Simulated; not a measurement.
**LiPb: a hydrostatic pressure series**

An exercise on one series of results from a longer session: the logs are not shown, and one member is left open.

Computed with an electronic-structure code (DFT r2SCAN, scalar-relativistic, plane waves, PAW, unless a step's input says otherwise).

1 further run of the same task is left out (set aside as unsound or not needed).

### The system as given

Symmetry: Pm-3m, No. 221, cubic system. Conventional cell: a = 3.545 Å, b = 3.545 Å, c = 3.545 Å, α = 90.00°, β = 90.00°, γ = 90.00°. Li (site symmetry m-3m) has 8 Pb at 3.07 Å in its first shell of neighbours. Pb (site symmetry m-3m) is surrounded by 8 Li at 3.07 Å.

Structure file:

```
CELL_PARAMETERS angstrom
2.50657 1.44717 2.04653
-2.50657 1.44717 2.04653
0.00000 -2.89434 2.04653
ATOMIC_POSITIONS crystal
Li 0.50000 0.50000 0.50000
Pb 0.00000 0.00000 0.00000
```

This cell was relaxed beforehand with the same method: volume 22.27 Å³/atom, gap on the mesh none (metal).

Set-up of the first run:

Input file input.yaml:

```yaml
crystal:
  lattice:
    - [2.5147789451, 1.4519083009, 2.0532294542]
    - [-2.5147789451, 1.4519083009, 2.0532294542]
    - [0.0, -2.9038166019, 2.0532294541]
  atoms:
    - { symbol: Li, position: [0.5, 0.5, 0.5] }
    - { symbol: Pb, position: [0.0, 0.0, 0.0] }
basis:
  ecutwfc: 500
kpoints:
  mp_grid: { grid: [12, 12, 12] }
hamiltonian:
  xc: r2scan
scf:
  occupations: { method: gaussian, width: 0.1 }
output:
  forces: true
  stress: true
  eigenvalues: true
relax:
  adjacent_minimum: "off"
  f_tol: 0.008
  max_steps: 50
  cell: { stress_tol: 0.08, p_target: -1.0 }
```

The run is started by

```console
> dft run input.yaml --threads 1 --pin off --max-ram 2560MiB --backend cpu --events-out ev --progress --plain --runs-dir out
```

Among the steps run: Relaxing at -1 GPa; Relaxing at 1 GPa; Target pressure 4 GPa; 12 GPa; Target pressure 25 GPa; Relaxing at 50 GPa; Target pressure 90 GPa.

One of the session's tables, all rows but one given; the rest of the session is left out.

Lengths are those of the vectors of the cell that was run:

```
P (GPa)  V (Å³/atom)  a (Å)  b (Å)  c (Å)  ΔH (eV/atom)
     -1        22.95  3.581  3.581  3.581        -0.141
      0        22.27  3.545  3.545  3.545         0.000
      1        21.69  3.514  3.514  3.514         0.137
      4            ?      ?      ?      ?             ?
     12        17.98  3.301  3.301  3.301         1.480
     25        15.86  3.166  3.166  3.166         2.832
     50        13.70  3.015  3.015  3.015         5.121
     90        11.83  2.871  2.871  2.871         8.284
```

Q: Estimate the row for P (GPa) = 4 from the others.

Worked estimate for «V (Å³/atom)». A straight line through the neighbours (1, 21.69) and (12, 17.98) gives 21.69 + (17.98 − 21.69) × (4 − 1) / (12 − 1) = 20.68; a parabola fitted to 4 rows on both sides gives 20.55.

**Answer.** V (Å³/atom): 20.30; a (Å): 3.437; b (Å): 3.437; c (Å): 3.437; ΔH (eV/atom): 0.530. In «V (Å³/atom)» the line misses by +0.38 and the parabola by +0.25.

ΔH is E + PV over the energy at zero pressure; a, b and c are the vectors of the computed cell. 

Limits of these values: Other structures may take over in this range; these runs cannot find them. Warnings in the runs' records: near symmetry operations not taken, structure snapped to symmetry.

Cost: 8 timed runs behind this (inputs of 2 atoms) took 34 to 82 s of wall time each (median 53 s), on one thread of Arm Neoverse V1. Among them: r2SCAN cell relaxation, 82 s. The hosts were shared, so the times are rough. The program was a development build.
